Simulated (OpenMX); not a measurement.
**TlBr under changes of volume**

One of the cells (31.522 Å³/atom); the others are scaled copies at fixed shape and fractional positions:

```
Tl Br
1.0
     3.98000    0.00000    0.00000
     0.00000    3.98000    0.00000
     0.00000    0.00000    3.98000
Tl Br
1 1
Cartesian
  0.0000 0.0000 0.0000
  1.9900 1.9900 1.9900
```

- Program: OpenMX 3.8.5
- Functional: PBE
- Potentials or basis: OpenMX 2013 PBE set, Tl8.0-s3p2d2, Br7.0-s3p2d1, fixed grid of 54 × 54 × 54 points
- k mesh: 7 × 7 × 7
- Occupations: fermi-dirac, width 0.05 eV
- Spin: no spin polarisation

| volume (Å³/atom) | energy over the lowest point (meV/atom) | gap on the mesh (eV) |
| --- | --- | --- |
| 29.631 | 42.27 | 2.18 |
| 30.262 | 29.34 | 2.21 |
| 30.892 | ? | ? |
| 31.522 | 11.48 | 2.26 |
| 32.153 | 5.94 | 2.29 |
| 32.783 | 2.15 | 2.31 |
| 33.414 | 0.00 | 2.34 |

**Question.** What does the run at 30.892 Å³/atom give?

**Answer.** Energy over the lowest point 19.22 meV/atom; gap on the mesh 2.23 eV.

Worked out: A Birch-Murnaghan fit of order 3 (a polynomial in V^(-2/3)) to the other rows has its minimum at 34.13 Å³/atom, just outside them, with B0 = V·E''(V) = 16.0 GPa and B' = 7.0. It gives 19.20 meV/atom at 30.892 Å³/atom, against the run's 19.22. A straight line through the other rows of the gap, of slope 1.31 eV per unit of ln V (its deformation potential), gives 2.24 eV, against the run's 2.23.

Energies are extrapolated to zero smearing.

Caveats: the basis has few d functions beyond the semicore shells, which can make volumes several per cent too large; spin-orbit coupling is left out, which as a rule narrows the gap of such compounds by several tenths of an eV; an odd mesh through Γ misses points on the zone boundary, where band edges often lie; the basis of atomic orbitals isn't converged, which shifts pressures, moduli and gaps.

Time and hardware: 7 timed runs behind this (PBE single point; inputs of 2 atoms) needed 62 to 83 s of wall time each (median 69 s), on one thread of Arm Neoverse V1. Launch command: `openmx TlBr.dat -nt 1 > TlBr.std`. The hosts were shared, so the times are rough.
